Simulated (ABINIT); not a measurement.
YN:

```
CELL_PARAMETERS angstrom
0.00000 2.43850 2.43850
2.43850 0.00000 2.43850
2.43850 2.43850 0.00000
ATOMIC_POSITIONS crystal
Y 0.00000 0.00000 0.00000
N 0.50000 0.50000 0.50000
```

Base run:

```yaml
Program: ABINIT 10.8.3 (patched build)
Functional: PBE
Potentials_or_basis: PseudoDojo NC SR PBE v0.4.1 standard
Cutoff: 952 eV
k_mesh: 6 × 6 × 6
Occupations: fixed
Spin: no spin polarisation
```

Its results: band gap on the k mesh 0.16 eV, indirect (least direct gap 0.55 eV); pressure 2.6 GPa.

Q: The run is repeated on the same cell with these changes: functional from PBE to HSE06. What comes out?

A: Band gap on the k mesh 1.06 eV, indirect (least direct gap 1.51 eV); pressure 0.9 GPa.

HSE06 gives the wider gap, since exact exchange removes part of the self-interaction.

Caveats: Libxc's HSE differs a little from that of other programs (some runs); the potentials were made for another functional, which shifts forces and pressure (some runs).

A k mesh can miss the band edges.

Wall times with 2 atoms in the input: PBE single point, 5.2 s; HSE06 single point, 46 min. They ran on 8 MPI ranks of Arm Neoverse N1. Launch command: `mpirun --bind-to none -np 8 abinit run.abi > log 2>&1`. Each time covers all that its run computed. The hosts were shared, so the times are rough.
